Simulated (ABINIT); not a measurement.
Runs of ABINIT 10.8.3 (patched build) on MnSe. Symmetry: Fm-3m, No. 225, cubic system. The conventional cell has a = 5.469 Å, b = 5.469 Å, c = 5.469 Å, α = 90.00°, β = 90.00°, γ = 90.00°. Se (site symmetry m-3m) is surrounded by 6 Mn at 2.73 Å. Mn (site symmetry m-3m) is surrounded by 6 Se at 2.73 Å. The cell is a database's computed one.

```tsv
task	level	potentials or basis	k mesh	cutoff (eV)	fine-grid cutoff	mesh quality	gap on the mesh (eV)	pressure (GPa)	moment (μB)
single point	r2SCAN	JTH PAW PBE v2.0	3 × 3 × 3	844	1442.2 eV	coarse	0.57	1.4	(a)
band structure	LDA-PZ	JTH PAW LDA v2.0	8 × 8 × 8	463	925.187 eV	not flagged	none	-	(b)
single point	PBEsol	JTH PAW PBE v2.0	5 × 5 × 5	707	1306.15 eV	coarse	none	-7.0	4.58
band structure	HCTH407	JTH PAW PBE v2.0	8 × 8 × 8	707	1306.15 eV	not flagged	none	3.3	4.96
band structure	RPBE	JTH PAW PBE v2.0	8 × 8 × 8	707	1306.15 eV	not flagged	none	0.4	4.75
```

Alike in all rows: spin collinear, ferromagnetic start; cell as given; smearing fermi-dirac 0.05 eV.

**Question.** Estimate the missing entries.

**Answer.** (a) 5.00; (b) 4.62.

Caveats: some runs use coarse meshes; a cell with one magnetic atom can't hold antiferromagnetic order, which such compounds often take; the PAW data sets were made with another functional, which shifts forces and pressure a little (some runs); semilocal functionals often make such compounds metallic where correlation or magnetic order opens a gap, which also shifts bond lengths (some runs); an odd mesh through Γ misses points on the zone boundary, where band edges often lie (some runs).

A k mesh can miss the band edges, and the runs leave out spin-orbit coupling on Se.

A gap of «none» marks a metal or a gap under the smearing width.

Runs at the PBE level aren't shown here.

Wall time of the runs with 2 atoms in the input: PBEsol single point, 58 s; LDA-PZ band structure, 1.8 min; r2SCAN single point, 1.9 min; RPBE band structure, 3.7 min; HCTH407 band structure, 5.3 min. They ran on one thread of Arm Neoverse V1. Launch command: `abinit run.abi > log 2>&1`. This isn't a like-for-like benchmark. The hosts were shared with other jobs.
